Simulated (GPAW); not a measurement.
Runs of GPAW 26.7.0 on BaF2. Symmetry: P6_3/mmc, No. 194, hexagonal system. Conventional cell: a = 4.455 Å, b = 4.455 Å, c = 6.217 Å, α = 90.00°, β = 90.00°, γ = 120.00°. Around Ba (site symmetry -6m2) lie 3 F at 2.57 Å. Around F (site symmetry -6m2) lie 3 Ba at 2.57 Å. F (site symmetry -3m) has 6 Ba at 3.01 Å and 8 F at 3.01 to 3.11 Å as nearest neighbours. The cell comes from a database or a generator and needn't be the stable form of this composition.

```tsv
task	level	potentials or basis	k mesh	ranks	band path	band points	gap on the mesh (eV)	pressure (GPa)
band structure	r2SCAN	GPAW PAW data sets (gpaw-data 1.2.1), pw	5 × 5 × 3	4	GMKGALHA,LM,KH	60	6.76	(a)
single point	PBEsol	PAW data sets generated in the run's folder for this functional, pw	7 × 7 × 5	-	-	-	5.75	-4.9
band structure	PBEsol	PAW data sets generated in the run's folder for this functional, pw	5 × 5 × 3	-	GMKGALHA,LM,KH	60	5.75	-4.9
band structure	LDA	the program's PAW data sets (release 1.2.1) made for this functional, pw	5 × 5 × 3	-	GMKGALHA,LM,KH	60	5.65	-8.1
```

Alike in all rows: no spin polarisation; cell as given; cutoff (eV) 800; smearing fermi-dirac 0.05 eV.

Task: Estimate the missing entries.

Result: (a) -3.8.

Caveats: spin-orbit coupling is left out, which moves the levels of the heavy elements; the PAW data sets were made with another functional, which shifts forces and pressure a little (some runs); the mesh misses the band edges, which the band path finds closer together (some runs); an odd mesh through Γ misses points on the zone boundary, where band edges often lie (some runs).

A k mesh can miss the band edges, and the runs leave out spin-orbit coupling on Ba.

Not every run made on this cell is shown here.

Wall time of the runs with 6 atoms in the input: PBEsol single point, 2.4 min on one thread; r2SCAN band structure, 3.5 min on 4 MPI ranks; LDA band structure, 4 min on one thread; PBEsol band structure, 4.7 min on one thread. They ran on Arm Neoverse V1 or Arm Neoverse V2. This isn't a like-for-like benchmark. The hosts were shared, so the times are rough.
